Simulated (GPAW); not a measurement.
Runs of GPAW 26.7.0 on ScF3. The structure is cubic, space group Pm-3m (No. 221). The conventional cell has a = 4.012 Å, b = 4.012 Å, c = 4.012 Å, α = 90.00°, β = 90.00°, γ = 90.00°. Around Sc (site symmetry m-3m) lie 6 F at 2.01 Å. F (site symmetry 4/mmm) is surrounded by 2 Sc at 2.01 Å. 

```csv
task,level,potentials or basis,U,k mesh,maxiter,k mesh for the Wannier functions,wannier start,wannier functional,wannier space,other keys,gap on the mesh (eV),pressure (GPa),V0 of scaled cells (Å³/atom),B0 (GPa)
Wannier functions,LDA,"the program's PAW data sets (release 1.2.1) made for this functional, pw",-,7 × 7 × 7,50,5 × 5 × 5,scdm,var,filled bands,"several, not listed",6.23,-4.8,-,-
equation of state,optPBE-vdW,"GPAW PAW data sets (gpaw-data 1.2.1), pw",-,6 × 6 × 6,150,-,-,-,-,-,-,-,(b),90
equation of state,BLYP+D4,"PAW data sets generated in the run's folder for this functional, pw",-,6 × 6 × 6,150,-,-,-,-,-,-,-,16.55,92
equation of state,C09-vdW,"GPAW PAW data sets (gpaw-data 1.2.1), pw",-,6 × 6 × 6,150,-,-,-,-,-,-,-,16.38,(a)
band structure,LDA+U,"the program's PAW data sets (release 1.2.1) made for this functional, pw",Sc d U = 4.5 eV,6 × 6 × 6,150,-,-,-,-,-,7.47,(c),-,-
```

Alike in all rows: no spin polarisation; cell as given; cutoff (eV) 800; smearing fermi-dirac 0.05 eV.

Task: Fill in the values left out.

Result: (a) 95; (b) 16.83; (c) -0.3.

Caveats: the PAW data sets were made with another functional, which shifts forces and pressure a little (some runs); an odd mesh through Γ misses points on the zone boundary, where band edges often lie (some runs).

Runs at the PBE level aren't shown here.

Timing: 5 timed runs behind this (inputs of 4 atoms) took 3 to 5.9 min of wall time each (median 4.3 min), on one thread of Arm Neoverse V1. Among them: LDA+U band structure, 3 min; BLYP+D4 equation of state, 4 min; optPBE-vdW equation of state, 4.3 min; C09-vdW equation of state, 4.4 min. This isn't a like-for-like benchmark. The hosts were shared with other jobs, which can slow a run.
